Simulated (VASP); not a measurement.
Crystal: NdBRh3.

```
CELL_PARAMETERS angstrom
4.21000 0.00000 0.00000
0.00000 4.21000 0.00000
0.00000 0.00000 4.21000
ATOMIC_POSITIONS crystal
Nd 0.00000 0.00000 0.00000
Rh 0.50000 0.50000 0.00000
Rh 0.50000 0.00000 0.50000
Rh 0.00000 0.50000 0.50000
B 0.50000 0.50000 0.50000
```

- Program: VASP 6.6.1
- Task: relaxation of cell and atoms
- Functional: PBE
- Potentials or basis: VASP PAW PBE potentials, release 64 (Nd_3, Rh_pv, B), 4f in core
- Cutoff: 600 eV
- k mesh: 6 × 6 × 6
- Occupations: fermi-dirac, width 0.05 eV
- Spin: collinear spin, ferromagnetic start
- Starting moments: [3.0, 0.6, 0.6, 0.6, 0.0] μB

At the start: pressure 5.6 GPa; volume 14.92 Å³/atom.

**Question.** Where does the relaxation end?

**Answer.** Over 3 steps the energy falls by 7.7 meV/atom and the volume is 15.38 Å³/atom (+3.1 %); space group Pm-3m (No. 221, to 0.05 Å); moment 0.00 μB per cell.

The path:
```tsv
step	energy change (eV)	largest force (eV/Å)	pressure (GPa)	volume (Å³)
1	0.0000	0.0000	5.58	74.62
2	0.0396	0.0000	-6.91	80.38
3	-0.0386	0.0000	-0.05	76.92
```

Final structure:
```
Nd Rh B
1.0
     4.25290    0.00000    0.00000
     0.00000    4.25290    0.00000
     0.00000    0.00000    4.25290
Nd Rh B
1 3 1
Direct
  0.00000 0.00000 0.00000
  0.50000 0.50000 0.00000
  0.50000 0.00000 0.50000
  0.00000 0.50000 0.50000
  0.50000 0.50000 0.50000
```

Caveat: the magnetic or orbital state may not be the lowest.

Timing: the PBE cell relaxation behind this (5 atoms in its input) needed 4.5 min on one MPI rank of Intel Xeon Platinum 8488C (Sapphire Rapids). Command: `mpirun -np 1 vasp_std > vasp.out`. The host was shared, so the time is rough.
